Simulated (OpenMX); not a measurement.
Crystal: BiO.

```
Bi O
1.0
     1.99990    1.15464    3.12233
    -1.99990    1.15464    3.12233
     0.00000   -2.30928    3.12233
Bi O
1 1
Direct
  0.00727 0.00727 0.00727
  0.26773 0.26773 0.26773
```

The cell comes from a database or a generator and needn't be the stable form of this composition.

Base run:

* Program: OpenMX 3.8.5
* Functional: PBE
* Dispersion: D4
* Potentials or basis: OpenMX 2013 PBE set, Bi8.0-s3p2d2f1, O6.0-s2p2d1, grid cutoff 500 Ry
* k mesh: 7 × 7 × 7
* Occupations: fermi-dirac, width 0.05 eV
* Spin: no spin polarisation

Its results: band gap on the k mesh none (metal or under the smearing width); pressure 1.0 GPa; largest force 0.034 eV/Å.

The run is repeated on the same cell with these changes: dispersion from D4 to none. What comes out?

Band gap on the k mesh none (metal or under the smearing width); pressure 3.1 GPa; largest force 0.030 eV/Å.

Dispersion adds attraction, which lowers the pressure at fixed volume and, as a term added to the energy, leaves the levels alone.

Caveats: spin-orbit coupling is left out, which moves the levels of the heavy elements; the basis of atomic orbitals isn't converged, which shifts pressures, moduli and gaps; an odd number of electrons without spin polarisation forces a metal; a magnetic or distorted state may lie lower; pairwise dispersion overbinds metals, which lowers pressure and volume (some runs).

Wall time of the runs with 2 atoms in the input: PBE single point, 77 s; PBE+D4 single point, 81 s. They ran on one thread of AMD EPYC 9R45 (Zen 5). The times give a sense of scale, and aren't a controlled comparison. The hosts were shared with other jobs.
